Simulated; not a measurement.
Something may be wrong with this calculation of Ge2Mo.

File input.yaml:

```yaml
crystal:
  lattice:
    - [-1.6600964644, 1.6600964644, 4.0931896642]
    - [1.6600964644, -1.6600964644, 4.0931896642]
    - [1.6600964644, 1.6600964644, -4.0931896642]
  atoms:
    - { symbol: Mo, position: [0.0, 0.0, 0.0] }
    - { symbol: Ge, position: [0.33832571, 0.33832571, 0.0] }
    - { symbol: Ge, position: [0.66167429, 0.66167429, 0.0] }
hamiltonian:
  xc: pbesol
  pseudopotentials: { kind: paw }
kpoints:
  mp_grid: { grid: [11, 10, 12] }
scf:
  occupations: { method: fermi_dirac, width: 0.05 }
  n_extra_bands: 7
  max_iter: 80
output:
  forces: true
  stress: true
  eigenvalues: true
  dos: { projected: true, de: 0.05, nscf_kmesh: { grid: [17, 17, 17] } }
```

Potentials or basis: built-in PAW.

Run with:

```sh
$ dft run input.yaml --threads 2 --pin off --max-ram 5632MiB --backend cpu --events-out ev --progress --plain --runs-dir out
```

Output:

```text
Warning: crystal.symmetry: narrowed to the stabiliser of the k-point mesh — unitary ops 16 → 2; excluded 14 operations that carry a point of the 11×10×12 mesh (shift [0, 0, 0]) off the mesh (the run samples exactly the mesh kpoints.mp_grid names, as under crystal.symmetry.detect: false, and its converged state has the mesh's symmetry, not the crystal's; ε∞, the Born charges and the force constants of a linear response (`dielectric:` by the response, `phonons.method: dfpt`) are averaged over those of the crystal's operations that the state keeps within a tolerance, where `mesh_tensors`, `unaveraged_element` or `gamma_mean_max_change_ev_ang2` stands beside them; a row that `dielectric.field_direction` solves alone is averaged likewise, with nothing beside; a Γ-centred mesh of equal divisions is mapped onto itself by every operation and keeps the whole group, as does a half-shifted one under kpoints.further_shifts: images)
Warning: RAYON_NUM_THREADS=2 ignored (pool sized by the plan → 2); use --threads N
[... 27 lines left out ...]
SCF iter   3: F=—  HF=-13405.183355 eV  |F-HF|=—  |Δ(HF+E_count)|=   2.38e-4  Δρ=7.49e-4  dr2=1.80e-4  ethr=4.68e-6  ⟨swp⟩=1.9  Hψ=19807  notcnv=0  defer=406
SCF iter   4: F=—  HF=-13405.183314 eV  |F-HF|=—  |Δ(HF+E_count)|=   4.05e-5  Δρ=1.82e-4  dr2=1.38e-5  ethr=4.29e-7  ⟨swp⟩=2.1  Hψ=28305  notcnv=0  defer=406
SCF iter   5: F=—  HF=-13405.183300 eV  |F-HF|=—  |Δ(HF+E_count)|=   1.43e-5  Δρ=3.21e-5  dr2=5.78e-7  ethr=3.29e-8  ⟨swp⟩=2.2  Hψ=23553  notcnv=0  defer=406
SCF iter   6: F=-13405.183300 eV  HF=-13405.183300 eV  |F-HF|=6.04e-9  |Δ(HF+E_count)|=   1.05e-7  Δρ=6.18e-6  dr2=1.21e-8  ethr=2.38e-10  ⟨swp⟩=7.6  Hψ=66420  notcnv=0
SCF 1 converged in 6 iterations: F = -13405.183300 eV  dr2 = 1.21e-8
  greatest PAW one-centre occupation: 0.999 electrons in one spin orbital (limit 2), on the Mo atom at site 0 (counted from 0), in its partial waves of l = 0
```

Task: How did it end, and where is the flaw?

Result: The run was cut off at its time limit. The input holds a flaw that was put in on purpose: a mesh that breaks the symmetry (kpoints.mp_grid.grid = 11 × 10 × 12).

Of two timed runs behind this (inputs of 3 atoms; 1 unconverged or failed), the shorter lasted 24 s of wall time and the longer 42 s, on 2 threads of Intel Xeon at 2.5 GHz (Skylake/Cascade Lake). The hosts were shared, so the times are rough. The program was a development build.
